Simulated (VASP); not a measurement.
Crystal: TaS2.

```
CELL_PARAMETERS angstrom
3.31400 0.00000 0.00000
-1.65700 2.87001 0.00000
0.00000 0.00000 12.09700
ATOMIC_POSITIONS crystal
Ta 0.00000 0.00000 0.25000
Ta 0.00000 0.00000 0.75000
S 0.33333 0.66667 0.12120
S 0.66667 0.33333 0.62120
S 0.33333 0.66667 0.37880
S 0.66667 0.33333 0.87880
```

Base run:

- Program: VASP 6.6.1
- Functional: PBEsol
- Potentials or basis: VASP PAW PBE potentials, release 64 (Ta_pv, S)
- Cutoff: 450 eV
- k mesh: 8 × 8 × 2
- Occupations: gaussian, width 0.05 eV
- Spin: collinear spin, ferromagnetic start
- Starting moments: [1.0, 1.0, 0.0, 0.0, 0.0, 0.0] μB

Its results: band gap on the k mesh none (metal or under the smearing width); pressure -1.4 GPa; net moment 0.27 μB per cell; site moments Ta +0.07; S +0.01 μB; largest force 0.084 eV/Å.

Q: After a change of settings the same cell gave: band gap on the k mesh none (metal or under the smearing width); pressure 3.4 GPa; net moment 0.94 μB per cell; site moments Ta +0.29; S +0.01 μB; largest force 0.401 eV/Å. Which change was it?
A. moments at the start from [1.0, 1.0, 0.0, 0.0, 0.0, 0.0] to [1.0, -1.0, 0.0, 0.0, 0.0, 0.0]; hubbard terms from none to Ta d U = 4 eV
B. moments at the start from [1.0, 1.0, 0.0, 0.0, 0.0, 0.0] to [1.0, -1.0, 0.0, 0.0, 0.0, 0.0]
C. hubbard terms from none to Ta d U = 4 eV

A: C.

Caveats: the PAW data sets were made with another functional, which shifts forces and pressure a little; this functional lacks dispersion, which binds the layers, so the pressure and a relaxed spacing across them are unreliable.

Wall times with 6 atoms in the input: PBEsol single point (3 runs), 24 to 63 s each; PBEsol+U single point (3 runs), 54 s to 2 min each. They ran on one MPI rank of Intel Xeon 6975P-C (Granite Rapids). Launch command: `mpirun -np 1 vasp_std > vasp.out`. This isn't a like-for-like benchmark. The hosts were shared, so the times are rough.
